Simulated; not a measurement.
# A series in volume scale on SnSb

Results calculated with an electronic-structure code, not measured. Periodic Kohn-Sham DFT of a crystal at fixed atoms, scaled to volume_scale times the given cell; pressure positive in compression, energy less spherical unpolarised free atoms, largest_vzz the field gradient of largest size among the nuclei.

The cell before it is scaled or strained (space group Fm-3m, No. 225):
```
SnSb
1.0
      0.0000     3.0650     3.0650
      3.0650     0.0000     3.0650
      3.0650     3.0650     0.0000
Sn Sb
1 1
Direct
  0.00000 0.00000 0.00000
  0.50000 0.50000 0.50000
```

Settings of every row: method all-electron PAW; functional LDA; relativity scalar; k mesh 9x9x9; filling fermi-dirac; smearing width 0.03 eV; nucleus gaussian.

Atom start moment: 0 on all atoms.

Limits: no spin-orbit coupling on heavy atoms.

```csv
row,volume scale,V (Å³/atom),pressure (GPa)
1,0.94,27.066,1.087
2,0.96,27.642,-0.206
3,0.98,28.217,?
4,0.99,28.505,-1.937
5,1,28.793,-2.456
6,1.01,29.081,-2.946
7,1.02,29.369,-3.408
8,1.04,29.945,-4.248
9,1.06,30.521,-4.99
```

Question: what pressure should row 3 give?

Worked fit of pressure. Take u = (V_r/V)^(2/3) − 1 with V_r = 28.937 Å³ an atom, which is twice the finite (Eulerian) strain; such expansions in the strain, on which the Birch-Murnaghan equation of state is built, carry the rest volume and the bulk modulus. The shown rows have u = 0.04557, 0.03099, 0.01008, 0.00333, -0.0033, -0.00983, -0.02257, -0.03491. Least squares give pressure = −2.7034 + 73.962 × u + 226.03 × u² − 508 × u³ GPa; a parabola predicts inner rows, each left out in turn, worse (root mean square 0.0086 against 0.0044 GPa). The rows lie off it by -0.001, 0.003, -0.002, -0.001, -0.001, 0.000, 0.004, -0.002, a smooth pattern that one more power would take up: the form is only approximate. The pressure vanishes at u = 0.0334, or V = 27.55 Å³ an atom, and there the bulk modulus at fixed shape and fractions is B = −V dP/dV = (2/3)(1 + u) dP/du = 60.2 GPa. The withheld row has u = 0.01694, so the fit gives −2.7034 + 73.962 × (0.01694) + 226.03 × (0.01694)² − 508 × (0.01694)³ = -1.388 GPa.

The calculation gave -1.387 GPa. The fit lies 0.001 GPa (0.016 % of the column's range) below it, one unit of the last digit.

Time and hardware: 9 timed runs behind this (inputs of 2 atoms) needed 5.8 to 9.2 s of wall time each (median 6 s), on one thread of Arm Neoverse V2 or Intel Xeon Platinum 8488C (Sapphire Rapids). Launch command: `dft run input.yaml --threads 1 --pin off --max-ram 3072MiB --backend cpu --events-out ev --progress --plain --runs-dir out`. The hosts were shared, so the times are rough. The program was a development build.
